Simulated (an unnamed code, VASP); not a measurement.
# Fe: VASP beside the unnamed code

```xyz
2
Lattice="2.4780 0.0000 0.0000 -1.2390 2.1460 0.0000 0.0000 0.0000 3.9126" Properties=species:S:1:pos:R:3 pbc="T T T"
Fe    0.0000    1.4307    0.9781
Fe    1.2390    0.7153    2.9344
```

Alike in both runs: functional PBEsol; k mesh 18 × 18 × 12; occupations gaussian, width 0.1 eV; no spin polarisation.

The unnamed code relaxed the structure, and its values are those at the end. VASP's run is a single point on that final structure, the one shown.

|  | VASP | unnamed code |
| --- | --- | --- |
| version | VASP 6.6.1 | unnamed code |
| potentials or method | VASP PAW PBE potentials, release 64 (Fe) | scalar-relativistic, plane waves, PAW |
| plane-wave cutoff (eV) | 520 | 420 |
| valence electrons in the cell | 16 | 32 |

|  | VASP | unnamed code | unnamed code less VASP |
| --- | --- | --- | --- |
| gap on the k mesh at the Fermi level (eV) | none | none | - |
| pressure (GPa) | -16.8 | -16.5 | +0.31 |

A gap of «none» marks a metal or a gap that the smearing closes. The two sets of potentials don't hold the same shells in valence.

Caveats: so large a pressure means that the cell lies far from this level's equilibrium, or that cutoff or potentials fall short (VASP); the potentials were made for another functional, which shifts forces and pressure (VASP); the run has no spin polarisation. Spin polarisation is off, so any magnetic state and its effect on volume and gap are missing.

Time and hardware:

- unnamed code: 52 s of wall time on 1 thread of an Intel Xeon at 2.5 GHz (Skylake/Cascade Lake), started by `dft run input.yaml --threads 1 --pin off --max-ram 2560MiB --backend cpu --events-out ev --progress --plain --runs-dir out`.

Each run was timed once on a host shared with other jobs, which can slow it. The unnamed code's time covers its whole relaxation, of 4 steps. The unnamed code was a development build. These times show the scale of the cost.
